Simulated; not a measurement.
# CuCl: relativistic levels of theory

Aim: hold the cell of CuCl and change the physics step by step: no relativity; spin-orbit coupling on.

Program: an electronic-structure code. Level of theory: DFT, at the level named in each step. These are calculated values, not measurements.

### Step 1. The structure to begin with

It takes space group F-43m (No. 216, cubic). The conventional cell has a = 5.420 Å, b = 5.420 Å, c = 5.420 Å, α = 90.00°, β = 90.00°, γ = 90.00°. Cu (site symmetry -43m) is surrounded by 4 Cl at 2.35 Å. Cl (site symmetry -43m) has 4 Cu at 2.35 Å in its first shell of neighbours.

As a file:

```
CELL_PARAMETERS angstrom
0.00000 2.71010 2.71010
2.71010 0.00000 2.71010
2.71010 2.71010 0.00000
ATOMIC_POSITIONS crystal
Cu 0.00000 0.00000 0.00000
Cl 0.75000 0.75000 0.75000
```

The geometry is a database entry used as it stands. It may stem from high pressure or temperature, or be incomplete, so it serves as a test cell.

Atoms are numbered in the order of the input: Cu1, Cl2.

### Step 2. No relativity, LAPW

input.yaml

```yaml
crystal:
  lattice:
    - [0.0, 2.7101, 2.7101]
    - [2.7101, 0.0, 2.7101]
    - [2.7101, 2.7101, 0.0]
  atoms:
    - { symbol: Cu, position: [0.0, 0.0, 0.0] }
    - { symbol: Cl, position: [0.75, 0.75, 0.75] }
kpoints:
  mp_grid: { grid: [13, 13, 13] }
  band_path:
    path:
      - [0.0, 0.0, 0.0]
      - [-0.5, -0.5, 0.0]
      - [-0.375, -0.375, 0.25]
      - [-0.375, 0.0, 0.375]
      - [0.0, 0.0, 0.0]
      - [0.0, 0.0, 0.5]
      - [-0.5, -0.25, 0.25]
      - [-0.5, -0.5, 0.0]
    npoints: 5
scf:
  occupations: { method: fermi_dirac, width: 0.05 }
hamiltonian:
  xc: pbe
  pseudopotentials:
    kind: all_electron
    lapw: { basis_error: 0.00025 }
    relativity: none
output:
  forces: true
  stress: true
  eigenvalues: true
```

Command:

```console
$ dft run input.yaml --threads 1 --pin off --max-ram 2048MiB --backend cpu --events-out ev --progress --plain --runs-dir out
```

The program printed, cut to the lines that bear on the results:

```text
LAPW: plane waves up to 9.313 Å⁻¹, error target 2.5e-4 eV per atom; Cl in spheres of 1.052 Å, 15 of its electrons in bands, Dirac shells []; Cu in spheres of 1.295 Å, 19 of its electrons in bands, Dirac shells []
[...]
Pseudopotentials: kind: all_electron
Pseudopotential: Cu, LAPW, valence charge 19, Schrödinger's equation, point nucleus
Pseudopotential: Cl, LAPW, valence charge 15, Schrödinger's equation, point nucleus
Functional definition: PBE
[...]
Crystal: 2 atoms, lattice volume = 39.809 Å³
Basis set: ecut = 330.4811324363771 eV, 537 PW (Γ), exchange–correlation at level 2
Bands: 21, of which v1, the nominal top of the filled ones, is band 17 counted from 1 (16 counted from 0)
Symmetry: 24 space group operations
Space group: F-43m (ITA 216), of the structure as read, at distance tolerance 3.4e-5 Å
k-points: 84 of 2197 (time reversal used)
[...]
SCF iter   1: F=—  HF=-57157.342222 eV  |F-HF|=—  |Δ(HF+E_count)|=         —  Δρ=2.44e-2  dr2=3.56e-1  ethr=1.04e-3  ⟨swp⟩=2.0  Hψ=12125  notcnv=0
[...]
the basis was enlarged: its passes take 2.8 MiB over the memory plan, 1 of 1 planned eigensolver slots
[...]
SCF iter   8: F=-57157.127743 eV  HF=-57157.127743 eV  |F-HF|=1.18e-9  |Δ(HF+E_count)|=   5.16e-8  Δρ=1.48e-6  dr2=5.21e-10  ethr=2.03e-10  ⟨swp⟩=3.0  Hψ=5739  notcnv=0
[...]
NSCF: frozen V_eff on 36 k-points
SCF converged after 8 iterations
Free energy (F): -57157.127743 eV
[...]
E sigma→0 (E₀):  -57157.127742 eV
Entropy (-TS):   -0.000001 eV (-0.001 meV/atom)
Fermi energy:    8.069096 eV
[...]
--- Forces (eV/Å), atoms counted from 1 ---
  atom   1  Cu     0.00000000    -0.00000000     0.00000000
  atom   2  Cl    -0.00000000     0.00000000    -0.00000000
[...]
--- Stress (GPa, compression-positive) ---
        1.346569       0.000000      -0.000000
        0.000000       1.346569       0.000000
       -0.000000       0.000000       1.346569
  P = ⅓ Tr σ = 1.3466 GPa (13.466 kbar)
--- Band table (eV; the first three rows and the last of 84) ---
  k-point 0: bands = ["-238.2043", "-178.7918", "-178.7918", "-178.7918", "-99.5979", "-59.7447", "-59.7447", "-59.7447", "-9.1629", "2.7334", "2.7334", "2.7334", "6.0698", "6.0698", "7.5561", "7.5561", "7.5561", "8.4095", "14.3670", "14.3670", "14.3670"]
[...]
```

Wall time 20 s (1 thread of Intel Xeon 6975P-C (Granite Rapids), shared host); peak memory 0.46 GiB.

In short: pressure 1.35 GPa; gap 0.85 eV, direct at Γ.

### Step 3. Spin-orbit coupling on, LAPW

Edit input.yaml of step 2 so:

```diff
@@ -25,6 +25,3 @@
   xc: pbe
-  pseudopotentials:
-    kind: all_electron
-    lapw: { basis_error: 0.00025 }
-    relativity: none
+  pseudopotentials: { kind: all_electron, lapw: { basis_error: 0.00025 } }
 output:
@@ -33 +30,4 @@
   eigenvalues: true
+magnetization:
+  noncollinear: true
+  spin_orbit: true
```

Command:

```console
$ dft run input.yaml --threads 1 --pin off --max-ram 2048MiB --backend cpu --events-out ev --progress --plain --runs-dir out
```

The program printed, cut to the lines that bear on the results:

```text
LAPW: plane waves up to 9.314 Å⁻¹, error target 2.5e-4 eV per atom; Dirac's equation on spinors; Cl in spheres of 1.052 Å, 15 of its electrons in bands; Cu in spheres of 1.295 Å, 19 of its electrons in bands
[...]
[... 1 set-up line as earlier in the session ...]
Pseudopotential: Cu, LAPW, valence charge 19, Dirac's equation, gaussian nucleus
Pseudopotential: Cl, LAPW, valence charge 15, Dirac's equation, gaussian nucleus
[... 1 set-up line as earlier in the session ...]
[...]
non-collinear run that drives no moment, with spin-orbit: no starting moment large enough to seed its density (crystal.atoms[].spin), no starting occupations that ask for one, no magnetisation constraint and no magnetic field, so the semilocal B_xc is pinned to zero
Crystal: 2 atoms, lattice volume = 39.809 Å³
Basis set: ecut = 330.48318793126333 eV, 537 PW (Γ), exchange–correlation at level 2
[...]
NSCF: frozen V_eff on 36 k-points
SCF converged after 8 iterations
Magnetization: |M| = 0.0000 μB,  M = (+0.0000, +0.0000, +0.0000) μB
Absolute magnetization: 0.0000 μB (∫|m|)
  site 0: m = (+0.0000, +0.0000, +0.0000) μB, |m| = 0.0000 μB  (R = 1.29 Å)
  site 1: m = (+0.0000, +0.0000, +0.0000) μB, |m| = 0.0000 μB  (R = 1.05 Å)
Free energy (F): -57594.559777 eV
[...]
E sigma→0 (E₀):  -57594.559766 eV
Entropy (-TS):   -0.000022 eV (-0.011 meV/atom)
Fermi energy:    7.996273 eV
[...]
--- Forces (eV/Å), atoms counted from 1 ---
  atom   1  Cu     0.00000000    -0.00000000     0.00000000
  atom   2  Cl    -0.00000000     0.00000000     0.00000000
[...]
--- Stress (GPa, compression-positive) ---
        0.130886      -0.000000      -0.000000
       -0.000000       0.130886       0.000000
       -0.000000       0.000000       0.130886
  P = ⅓ Tr σ = 0.1309 GPa (1.309 kbar)
--- Band table (eV; the first three rows and the last of 84) ---
[...]
```

It took 99 s on 1 thread of Intel Xeon 6975P-C (Granite Rapids), shared host; peak memory 0.8 GiB.

Result: pressure 0.13 GPa; gap 0.46 eV, direct at Γ.

At the corners of the path (eV, zero at the valence-band top):

| point | band 31 | band 32 | band 33 | band 34 | band 35 | band 36 | band 37 |
| --- | --- | --- | --- | --- | --- | --- | --- |
| Γ | -0.09 | -0.09 | 0.00 | 0.00 | 0.46 | 0.46 | 6.50 |
| X | -1.15 | -1.15 | -1.08 | -1.08 | 3.37 | 3.37 | 4.36 |
| U | -1.22 | -0.97 | -0.95 | -0.85 | 4.13 | 4.13 | 5.00 |
| K | -1.22 | -0.97 | -0.95 | -0.85 | 4.13 | 4.13 | 5.00 |
| Γ | -0.09 | -0.09 | 0.00 | 0.00 | 0.46 | 0.46 | 6.50 |
| L | -0.68 | -0.68 | -0.55 | -0.55 | 2.81 | 2.81 | 6.71 |
| W | -1.17 | -1.14 | -0.89 | -0.74 | 4.97 | 4.97 | 5.09 |
| X | -1.15 | -1.15 | -1.08 | -1.08 | 3.37 | 3.37 | 4.36 |

### Step 4. Spin-orbit coupling on, PAW

Edit input.yaml of step 3 so:

```diff
@@ -25,3 +25,3 @@
   xc: pbe
-  pseudopotentials: { kind: all_electron, lapw: { basis_error: 0.00025 } }
+  pseudopotentials: { kind: paw_fr }
 output:
@@ -30,2 +30,3 @@
   eigenvalues: true
+  efg: { contact_densities: true }
 magnetization:
```

Command:

```console
$ dft run input.yaml --threads 1 --pin off --max-ram 2048MiB --backend cpu --events-out ev --progress --plain --runs-dir out
```

The program printed, cut to the lines that bear on the results:

```text
[...]
Pseudopotentials: kind: paw_fr
Pseudopotential: Cu, paw_fr, valence charge 19, recommended cutoff 420 eV (normal)#standard-fr
Pseudopotential: Cl, paw_fr, valence charge 7, recommended cutoff 420 eV (normal)#standard-fr
[... 1 set-up line as earlier in the session ...]
[...]
non-collinear run that drives no moment, with spin-orbit: no starting moment large enough to seed its density (crystal.atoms[].spin), no starting occupations that ask for one, no magnetisation constraint and no magnetic field, so the semilocal B_xc is pinned to zero
Crystal: 2 atoms, lattice volume = 39.809 Å³
Basis set: ecut = 420 eV, 749 PW (Γ), exchange–correlation on 54×54×54 points (8 copies of the dense FFT grid, shifted against one another)
Bands: 34, of which v1, the nominal top of the filled ones, is band 26 counted from 1 (25 counted from 0)
Symmetry: 24 space group operations + 24 with time reversal
[...]
Free energy (F): -7705.805225 eV
[...]
E sigma→0 (E₀):  -7705.805214 eV
Entropy (-TS):   -0.000022 eV (-0.011 meV/atom)
Fermi energy:    7.672272 eV
[...]
--- Forces (eV/Å), atoms counted from 1 ---
  atom   1  Cu     0.00000000    -0.00000000    -0.00000000
  atom   2  Cl     0.00000000    -0.00000000    -0.00000000
[...]
--- Stress (GPa, compression-positive) ---
        0.096137       0.000000      -0.000000
       -0.000000       0.096137       0.000000
       -0.000000       0.000000       0.096137
  P = ⅓ Tr σ = 0.0961 GPa (0.961 kbar)
--- PAW observables at the nuclei: V_zz in 10²¹ V/m², potentials from the cell's mean, atoms counted from 1 ---
  atom   1  Cu V_zz =    +0.000000   η = 0.0000   by run symmetry: forbidden
            electrostatic potential = -3754.516707 V   contact ρ = 147622.053092 e/Å³
  atom   2  Cl V_zz =    -0.000000   η = 0.0000   by run symmetry: forbidden
            electrostatic potential = -1774.510265 V   contact ρ = 24096.982807 e/Å³
--- Band table (eV; the first three rows and the last of 84) ---
[...]
```

Wall time 17 s (1 thread of Intel Xeon 6975P-C (Granite Rapids), shared host); peak memory 0.64 GiB.

In short: pressure 0.10 GPa; gap 0.46 eV, direct at Γ.

### Step 5. Comparison

| run | pressure (GPa) | gap (eV) | SCF cycles, by the record's count | time |
| --- | --- | --- | --- | --- |
| no relativity, LAPW | 1.35 | 0.85 | 8 | 20 s |
| spin-orbit coupling on, LAPW | 0.13 | 0.46 | 8 | 99 s |
| spin-orbit coupling on, PAW | 0.10 | 0.46 | 8 | 17 s |

Highest filled and lowest empty level at the labelled points (eV from each run's valence-band top):

| point | no relativity top | no relativity bottom | spin-orbit coupling on top | spin-orbit coupling on bottom |
| --- | --- | --- | --- | --- |
| Γ | 0.00 | 0.85 | 0.00 | 0.46 |
| X | -1.10 | 3.54 | -1.08 | 3.37 |
| U | -0.88 | 4.36 | -0.85 | 4.13 |
| K | -0.88 | 4.36 | -0.85 | 4.13 |
| Γ | 0.00 | 0.85 | 0.00 | 0.46 |
| L | -0.55 | 3.19 | -0.55 | 2.81 |
| W | -0.79 | 5.13 | -0.74 | 4.97 |
| X | -1.10 | 3.54 | -1.08 | 3.37 |

### Step 6. Summary of results

```
                              quantity     value
         pressure, no relativity, LAPW  1.35 GPa
pressure, spin-orbit coupling on, LAPW  0.13 GPa
```

In words: Going from no relativity to the run with spin-orbit coupling (scalar and spin-orbit effects together) moves the pressure by -1.22 GPa and the gap from 0.85 to 0.46 eV; the heaviest element has Z = 29. With spin-orbit coupling: in pressure, PAW differs from LAPW by -0.03 GPa and less than 0.01 eV in the gap.
